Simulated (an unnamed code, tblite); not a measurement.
## A script for Sr2HN (GFN1-xTB)

These are simulated results from tblite 0.8.0, not measurements. The cell began as a database structure and was relaxed with r2SCAN in plane waves (unnamed code). It may be hypothetical. All runs are without spin polarisation.

It is trigonal, R-3m (No. 166); conventional cell a = 3.806 Å, c = 18.934 Å, 19.79 Å³ an atom. Sr is surrounded by 3 N at 2.58 Å and 3 H at 2.84 Å; H is surrounded by 6 Sr at 2.84 Å; N is surrounded by 6 Sr at 2.58 Å.

tblite solves periodic systems at the zone centre alone, so the script builds a cluster of 3×3×1 conventional cells (108 atoms), which folds in a coarse mesh of k points.

run.py reads:

```python
import json
from ase import Atoms
from ase.build import make_supercell
from ase.units import Bohr, GPa, Hartree
from tblite.interface import Calculator

atoms = Atoms(['Sr', 'Sr', 'H', 'N'],
              cell=[[1.902836, 1.098603, 6.311333], [-1.902836, 1.098603, 6.311333], [-0.0, -2.197205, 6.311333]],
              scaled_positions=[[0.761519, 0.761519, 0.761519], [0.238481, 0.238481, 0.238481], [-0.0, -0.0, -0.0], [0.5, 0.5, 0.5]],
              pbc=True)
cluster = make_supercell(atoms, [[3, -3, 0], [0, 3, -3], [1, 1, 1]])
calc = Calculator('GFN1-xTB', cluster.numbers, cluster.positions / Bohr, lattice=cluster.cell[:] / Bohr, periodic=cluster.pbc)
calc.set('temperature', 0.02 / Hartree)
calc.set('max-iter', 150)
res = calc.singlepoint()
levels = res.get('orbital-energies') * Hartree
nv = round(res.get('orbital-occupations').sum() / 2)
cells = len(cluster) // len(atoms)
out = {'energy_per_cell': res.get('energy') * Hartree / cells, 'homo': levels[nv - 1], 'lumo': levels[nv],
       'stress': (-res.get('virial') * Hartree / cluster.get_volume() / GPa).tolist(), 'charges': res.get('charges')[:len(atoms)].tolist(), 'electrons': 2 * nv / cells}
json.dump(out, open('results.json', 'w'))
for key, value in out.items():
    print(key, value)
```

Command: `python run.py`.

The log:

```
------------------------------------------------------------
  cycle        total energy    energy error   density error
------------------------------------------------------------
      1     -103.9849036991  -1.0391395E+02   1.1879465E+00
      2      26482.23761743   2.6586223E+04   2.5474615E+00
      3      16336.62013561  -1.0145617E+04   1.9543897E+00
      4      25995.42877732   9.6588086E+03   2.4070813E+00
      5      11074.46722736  -1.4920962E+04   1.6161997E+00
      6      10365.08543972  -7.0938179E+02   1.5099629E+00
      7      4366.912945168  -5.9981725E+03   1.0066980E+00
      8      7.590680858614  -4.3593223E+03   9.1395337E-01
      9      4268.064927735   4.2604742E+03   9.8055495E-01
     10      3238.274521117  -1.0297904E+03   8.9749833E-01
     11      2350.195731306  -8.8807879E+02   8.4140890E-01
     12      1781.135536083  -5.6906020E+02   8.1367754E-01
     13      441.6422826840  -1.3394933E+03   8.4089412E-01
     14     -121.7815722769  -5.6342385E+02   8.3003973E-01
     15      1519.518023439   1.6412996E+03   7.7135398E-01
     16      1624.166245152   1.0464822E+02   7.6869599E-01
     17      1694.660708718   7.0494464E+01   7.5867265E-01
     18      1191.936427901  -5.0272428E+02   7.4470700E-01
     19      248.0915553908  -9.4384487E+02   7.4424175E-01
     20      327.5561850973   7.9464630E+01   6.6061210E-01
     21      54.68529167150  -2.7287089E+02   4.3255074E-01
     22      273.2841228623   2.1859883E+02   4.6182316E-01
     23      3343.020366255   3.0697362E+03   8.5540062E-01
     24      1555.641041756  -1.7873793E+03   6.3107446E-01
     25      323.9437392794  -1.2316973E+03   3.8959223E-01
     26      627.7269001952   3.0378316E+02   4.3112080E-01
     27      1393.961532147   7.6623463E+02   5.6779133E-01
     28      1487.469401982   9.3507870E+01   5.8391088E-01
     29      1923.035640442   4.3556624E+02   6.4857442E-01
     30      1844.914358102  -7.8121282E+01   6.3710825E-01
     31      2307.051462289   4.6213710E+02   6.9337809E-01
     32      1886.511552729  -4.2053991E+02   6.3010121E-01
     33      1016.219457732  -8.7029209E+02   4.9726331E-01
     34      1694.542258884   6.7832280E+02   5.9627370E-01
     35      358.1783374715  -1.3363639E+03   3.6575396E-01
     36      1286.806416975   9.2862808E+02   5.2704100E-01
     37      49.61874415849  -1.2371877E+03   2.9612461E-01
     38     -126.7081646796  -1.7632691E+02   2.7441138E-01
     39     -91.43218945210   3.5275975E+01   2.4680878E-01
     40      36.45649628996   1.2788869E+02   2.6329878E-01
     41     -118.7019562583  -1.5515845E+02   2.3481638E-01
     42     -136.7470583789  -1.8045102E+01   2.2303773E-01
     43     -135.9522194254   7.9483895E-01   2.0812556E-01
     44     -121.7401588087   1.4212061E+01   2.0822198E-01
     45     -115.3649208486   6.3752380E+00   2.0634820E-01
     46     -117.4370511262  -2.0721303E+00   2.0161659E-01
     47     -125.2857475430  -7.8486964E+00   1.8148944E-01
     48     -136.5636215369  -1.1277874E+01   1.4987481E-01
     49     -137.1836714355  -6.2004990E-01   1.2756887E-01
     50     -135.2338992063   1.9497722E+00   1.0119434E-01
     51     -134.7317445949   5.0215461E-01   7.9944536E-02
     52     -133.1062441450   1.6255004E+00   6.8549845E-02
     53     -135.8418417330  -2.7355976E+00   6.2525558E-02
     54     -136.6962269525  -8.5438522E-01   5.5486312E-02
     55     -133.3923232726   3.3039037E+00   5.2548581E-02
     56     -133.3475744848   4.4748788E-02   4.9729338E-02
     57     -135.5422065738  -2.1946321E+00   4.2233339E-02
     58     -136.1729416327  -6.3073506E-01   3.8067752E-02
     59     -136.6342195369  -4.6127790E-01   3.5128570E-02
     60     -137.1453332779  -5.1111374E-01   3.1233167E-02
     61     -135.5576680647   1.5876652E+00   3.4563450E-02
     62     -133.2234910444   2.3341770E+00   3.7822112E-02
     63     -133.0112510810   2.1223996E-01   3.6147941E-02
     64     -135.7458227959  -2.7345717E+00   2.4894987E-02
     65     -134.9160046983   8.2981810E-01   2.6704156E-02
     66     -136.0551807886  -1.1391761E+00   2.1167028E-02
     67     -134.9071940669   1.1479867E+00   2.5527002E-02
     68     -135.8509925048  -9.4379844E-01   2.1057738E-02
     69     -135.2820072402   5.6898526E-01   2.3605999E-02
     70     -136.0124922672  -7.3048503E-01   1.9888233E-02
     71     -136.1412528244  -1.2876056E-01   1.9284260E-02
     72     -136.8116540023  -6.7040118E-01   1.5218051E-02
     73     -136.9684962575  -1.5684226E-01   1.4096535E-02
     74     -137.1197971012  -1.5130084E-01   1.2724174E-02
     75     -137.3401018460  -2.2030474E-01   1.0448568E-02
     76     -137.5340670727  -1.9396523E-01   7.5625039E-03
     77     -137.6043369619  -7.0269889E-02   5.9852411E-03
     78     -137.6161707803  -1.1833818E-02   5.4615330E-03
     79     -137.6197924382  -3.6216579E-03   5.0471209E-03
     80     -137.6218884413  -2.0960030E-03   4.4365743E-03
     81     -137.6216137748   2.7466650E-04   4.0273783E-03
     82     -137.6221875538  -5.7377900E-04   3.6317994E-03
     83     -137.6209555892   1.2319646E-03   3.4680298E-03
     84     -137.6214001113  -4.4452206E-04   3.1689602E-03
     85     -137.6218339905  -4.3387919E-04   2.9306224E-03
     86     -137.6224372749  -6.0328444E-04   2.6665811E-03
     87     -137.6222960051   1.4126979E-04   2.5328633E-03
     88     -137.6192699808   3.0260243E-03   2.4837326E-03
     89     -137.6177582298   1.5117510E-03   2.3790614E-03
     90     -137.6187651008  -1.0068710E-03   2.2003612E-03
     91     -137.6168368706   1.9282302E-03   2.0933839E-03
     92     -137.6112136460   5.6232245E-03   2.2200648E-03
     93     -137.6112768855  -6.3239451E-05   2.0718049E-03
     94     -137.6099549397   1.3219458E-03   2.0418229E-03
     95     -137.6119253313  -1.9703916E-03   1.7724140E-03
     96     -137.6152841221  -3.3587908E-03   1.4512736E-03
     97     -137.6179164159  -2.6322937E-03   1.1771585E-03
     98     -137.6182939866  -3.7757075E-04   1.1007774E-03
     99     -137.6201159799  -1.8219933E-03   8.7653823E-04
    100     -137.6211976160  -1.0816361E-03   6.9935541E-04
    101     -137.6215730683  -3.7545221E-04   6.1167120E-04
    102     -137.6219201751  -3.4710683E-04   5.2478689E-04
    103     -137.6223537931  -4.3361800E-04   3.5405581E-04
    104     -137.6225033240  -1.4953090E-04   2.6852308E-04
    105     -137.6226572245  -1.5390053E-04   1.6520516E-04
    106     -137.6227125788  -5.5354235E-05   1.0356108E-04
    107     -137.6227350694  -2.2490598E-05   7.0538068E-05
    108     -137.6227390541  -3.9846960E-06   5.4352848E-05
    109     -137.6227375700   1.4840145E-06   4.6118653E-05
    110     -137.6227321305   5.4395554E-06   4.9489037E-05
    111     -137.6227287852   3.3452396E-06   4.9924365E-05
    112     -137.6227351371  -6.3518279E-06   3.2836436E-05
    113     -137.6227388095  -3.6723766E-06   1.7686972E-05
    114     -137.6227392191  -4.0960785E-07   1.1980319E-05
------------------------------------------------------------

energy_per_cell -138.7002030600261
homo 124.98624802201877
lumo 127.17821054600431
stress [[-25.152816490717072, -0.0726939925386425, 0.0042032107832023075], [-0.07269399253864253, -25.23681416802951, 0.00011831459634137565], [0.00420321078320228, 0.00011831459634143663, -25.060314155063192]]
charges [1.1342987558534727, 1.1358468126993726, -0.7296106438721808, -1.562995783677709]
electrons 10.0
```

The cycle table is in hartree for the whole cluster, and the lines after it are in eV (the energy for one cell). The printed stress is in GPa and positive in compression, and the pressure is its mean diagonal.

GFN1-xTB gives a gap of 2.19 eV. On the same cell, plane-wave PBE (unnamed code, 8×8×8 k points and the special points) gives a gap of 1.84 eV and r2SCAN a gap of 2.11 eV; on shared hosts these took about 13 and 31 core-seconds on the 4-atom cell. Semilocal gaps usually lie below measured ones. xTB was fitted to molecules, so gaps, charges and pressures of solids can be far off, and the gap also depends on the size of the cluster.

The pressure on this cell is -25.1 GPa (positive in compression).

xTB was fitted mostly to molecules, and a small cluster samples few k points, so gaps, pressures and kinks along a curve can be far from a solid's.
